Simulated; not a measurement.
# SnSeS: a stretch of c alone

One table from this session's results is given with a row withheld; the runs are named, their logs left out.

Program: an electronic-structure code. Level of theory: DFT PBE, scalar-relativistic, plane waves, PAW. These are calculated values, not measurements.

3 further runs of the same task are left out: 3 set aside as unsound or not needed.

### The structure to begin with

Symmetry: P3m1, No. 156, trigonal system. Conventional cell: a = 3.788 Å, b = 3.788 Å, c = 6.910 Å, α = 90.00°, β = 90.00°, γ = 120.00°. Around Sn (site symmetry 3m) lie 3 S at 2.63 Å and 3 Se at 2.72 Å. Around Se (site symmetry 3m) lie 3 Sn at 2.72 Å. S (site symmetry 3m) is surrounded by 3 Sn at 2.63 Å.

Coordinates:

```
CELL_PARAMETERS angstrom
3.78828 0.00000 0.00000
-1.89414 3.28074 0.00000
0.00000 0.00000 6.90964
ATOMIC_POSITIONS crystal
Sn 0.33333 0.66667 0.00725
Se 0.00000 0.00000 0.77409
S 0.66667 0.33333 0.21866
```

It goes back to an entry of the Materials Project, which need not be the stable form.

This cell was relaxed beforehand with the same method: volume 28.63 Å³/atom, gap on the mesh 0.98 eV.

The unstrained cell comes from an earlier run at this level (3 atoms, E(σ→0) -12396.4015 eV, gap 0.92 eV over the zone).

Set-up of the first run:

input.yaml reads:

```yaml
crystal:
  lattice:
    - [3.7882764917, 0.0, 0.0]
    - [-1.8941382459, 3.2807436784, 0.0]
    - [0.0, 0.0, 6.8405456187]
  atoms:
    - { symbol: Sn, position: [0.3333333333, 0.6666666667, 0.0072482999] }
    - { symbol: Se, position: [0.0, 0.0, 0.7740890967] }
    - { symbol: S, position: [0.6666666667, 0.3333333333, 0.2186636034] }
basis:
  ecutwfc: 420
kpoints:
  mp_grid: { grid: [9, 9, 4] }
hamiltonian:
  xc: pbe
scf:
  occupations: { method: gaussian, width: 0.02 }
output:
  forces: true
  stress: true
  eigenvalues: true
relax:
  adjacent_minimum: "off"
  f_tol: 0.008
  max_steps: 40
```

Steps of the session up to this table: Strain -1.0 %; Band edges over the zone at -1.0 %; The cell strained by +1.0 %; The gap over the whole zone at +1.0 %; Strain -2.0 %; Seeking the band edges at -2.0 %; At +2.0 %; Band edges over the zone at +2.0 %; The cell strained by -3.0 %; Seeking the band edges at -3.0 %; The cell strained by +3.0 %; The gap over the whole zone at +3.0 %.

One table of the session follows, with a row left open; its other results are not shown here.

It belongs to the step «Energy, stress and gap against strain». Lengths are those of the vectors of the cell that was run; stresses in GPa:

```
strain (%)  ΔE (meV/atom)  c (Å)
      -3.0            0.5  6.702
      -2.0              ?      ?
      -1.0            0.1  6.841
      +0.0            0.0  6.910
      +1.0            0.0  6.979
      +2.0            0.0  7.048
      +3.0            0.0  7.117
```

Estimate the missing values for strain (%) = -2.0.

Worked estimate for «ΔE (meV/atom)». A straight line through the neighbours (-3.0, 0.5) and (-1.0, 0.1) gives 0.5 + (0.1 − 0.5) × (-2.0 + 3.0) / (-1.0 + 3.0) = 0.3; a parabola fitted to 3 rows on both sides gives 0.3.

As computed: ΔE (meV/atom): 0.2; c (Å): 6.771. In «ΔE (meV/atom)» the line misses by +0.1 and the parabola by +0.1.

ΔE is over the unstrained cell. Stress in GPa, positive in compression, on the Cartesian axes of the input.

To keep in mind: Layers here are held mostly by dispersion, which this level lacks, so their spacing and the stiffness across them are unreliable there. Warnings in the runs' records: stress scf threshold loose.

Run times: 15 timed runs behind this (inputs of 3 atoms) took 6.3 to 27 s of wall time each (median 20 s), on one thread (processor not recorded). For example: PBE single point, 6.3 s; PBE cell relaxation, 14 s; PBE relaxation (6 runs), 19 to 27 s each. This isn't a like-for-like benchmark. The program was a development build.
